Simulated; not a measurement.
## CaCl₂: how the free axis answers a strain

CaCl₂, Pnnm, a = 6.023 Å, b = 6.307 Å, c = 4.047 Å. The program: LDA, PAW, 420 eV, Γ-centred 4×4×6 mesh on 6 atoms, Gaussian smearing 0.02 eV; no spin polarisation. Series: biaxial strain in the a-b plane, c and atoms relaxed; x is the strain in per cent. y is the change of c in per cent of 4.047 Å.

```tsv
x (%)	y (%)
-3.0	?
-2.0	1.68
-1.0	0.81
0.0	0.00
1.0	-0.71
2.0	-1.32
3.0	-1.85
```

Q: Fit y = c1 x + c2 x² to the other rows, say what c1 measures, and predict the missing y.

A: Least squares on the rows shown. y = −0.7521 x + 0.04519 x². With no stress along c, c1 = −(C13 + C23)/C33 = -0.752. At x = -3.0 the fit asked for gives 2.66 %. The run gave 2.62 %, so the fit is 0.04 % too high, 0.89 % of the span of the series, against an rms of 0.006 % on the fitted rows. The row lies outside the fitted range. With a term in x³ added, a fit to the same known rows predicts 2.65 %, which recovers part of the miss; the known rows don't hold the rest.

Cost: 7 runs of about 5.1 core-minutes in all, on Arm Neoverse V1 (shared hosts).